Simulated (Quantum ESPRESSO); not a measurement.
# SrB6 under changes of volume

One of the cells (10.509 Å³/atom); the others are scaled copies at fixed shape and fractional positions:

```xyz
7
Lattice="4.1900 0.0000 0.0000 0.0000 4.1900 0.0000 0.0000 0.0000 4.1900" Properties=species:S:1:pos:R:3 pbc="T T T"
Sr    0.0000    0.0000    0.0000
B     2.0950    3.3227    2.0950
B     2.0950    0.8673    2.0950
B     3.3227    2.0950    2.0950
B     0.8673    2.0950    2.0950
B     2.0950    2.0950    3.3227
B     2.0950    2.0950    0.8673
```

| Item | Value |
| --- | --- |
| Program | Quantum ESPRESSO 7.5 |
| Functional | PBEsol |
| Potentials or basis | GBRV 1.5 PBEsol |
| Cutoff | 612 eV |
| Density cutoff | 4898 eV |
| k mesh | 6 × 6 × 6 |
| Occupations | fermi-dirac, width 0.05 eV |
| Spin | no spin polarisation |

```tsv
volume (Å³/atom)	energy over the lowest point (meV/atom)	pressure (GPa)
9.878	18.66	10.3
10.088	7.73	6.4
10.298	1.65	2.8
10.509	0.00	-0.4
10.719	2.41	-3.3
10.929	8.49	-6.0
11.139	?	?
```

**Question.** What does the run at 11.139 Å³/atom give?

**Answer.** Energy over the lowest point 17.96 meV/atom; pressure -8.5 GPa.

Worked out: A Birch-Murnaghan fit of order 3 (a polynomial in V^(-2/3)) to the other rows has its minimum at 10.49 Å³/atom with B0 = V·E''(V) = 155 GPa and B' = 3.6 at fixed shape and positions, which overstates the stiffness. It gives 17.93 meV/atom at 11.139 Å³/atom, against the run's 17.96, and -dE/dV = -8.4 GPa, against -8.5.

Energies are extrapolated to zero smearing.

Cost: 7 timed runs behind this (PBEsol single point; inputs of 7 atoms) took 14 to 17 s of wall time each (median 16 s), on 2 MPI ranks of AMD EPYC 7R43 (Zen 3). Launch command: `OMP_NUM_THREADS=1 mpirun -n 2 pw.x -nk 2 -in pw.in > pw.out`. The hosts were shared with other jobs, which can slow a run.
